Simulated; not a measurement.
Runs of the program on HfN. The structure is hexagonal, space group P6_3/mmc (No. 194). The conventional cell has a = 3.134 Å, b = 3.134 Å, c = 5.417 Å, α = 90.00°, β = 90.00°, γ = 120.00°. Hf (site symmetry -6m2) has 6 N at 2.26 Å as nearest neighbours. Around N (site symmetry -3m) lie 6 Hf at 2.26 Å. The cell comes from a database or a generator and needn't be the stable form of this composition.

| task | level | potentials or basis | k mesh | cutoff (eV) | smearing | basis error allowed | mesh quality | gap on the mesh (eV) | pressure (GPa) |
| --- | --- | --- | --- | --- | --- | --- | --- | --- | --- |
| band structure | PBEsol | all-electron LAPW, non-relativistic | 10 × 10 × 5 | 313 | fermi-dirac 0.05 eV | 0.002 eV/atom | not flagged | - | (a) |
| band structure | LDA | all-electron LAPW, scalar-relativistic | 10 × 10 × 5 | 315 | fermi-dirac 0.05 eV | 0.002 eV/atom | not flagged | - | -8.8 |
| band structure | r2SCAN | all-electron LAPW, scalar-relativistic | 10 × 10 × 5 | 316 | fermi-dirac 0.05 eV | 0.002 eV/atom | not flagged | - | 2.2 |
| single point | PBEsol | all-electron LAPW, scalar-relativistic | 6 × 6 × 3 | 315 | fermi-dirac 0.03 eV | 0.002 eV/atom | coarse | none | -2.6 |
| band structure | PBEsol | all-electron LAPW, scalar-relativistic | 10 × 10 × 5 | 315 | fermi-dirac 0.05 eV | 0.002 eV/atom | not flagged | - | -2.4 |
| band structure | PBEsol | all-electron LAPW, inner shells corrected to Dirac's equation | 10 × 10 × 5 | 315 | fermi-dirac 0.05 eV | 0.002 eV/atom | not flagged | - | -2.4 |
| single point | PBEsol | all-electron LAPW, scalar-relativistic | 10 × 10 × 5 | 342 | fermi-dirac 0.05 eV | 0.001 eV/atom | not flagged | none | -2.4 |

Alike in all rows: no spin polarisation; cell as given.

Problem. Estimate the missing entries.

Solution. (a) 10.0.

Caveats: some runs use coarse meshes; relativity is left out, which matters for the heavier elements (some runs); the k mesh is thin for a metal, which can move the energy by tens of meV per atom (some runs).

A k mesh can miss the band edges, and the runs leave out spin-orbit coupling on Hf.

A gap of «none» marks a metal or a gap under the smearing width.

Not every run made on this cell is shown here.

Wall-clock times with 4 atoms in the input: PBEsol single point (2 runs), 8.1 to 20 s each; LDA band structure, 27 s; r2SCAN band structure, 32 s; PBEsol band structure (3 runs), 34 to 36 s each. They ran on 2 threads of Arm Neoverse V1 or Arm Neoverse V2. Launch command: `dft run input.yaml --threads 2 --pin off --max-ram 8192MiB --backend cpu --events-out ev --progress --plain --runs-dir out`. The times give a sense of scale, and aren't a controlled comparison. The hosts were shared, so the times are rough. The program was a development build.
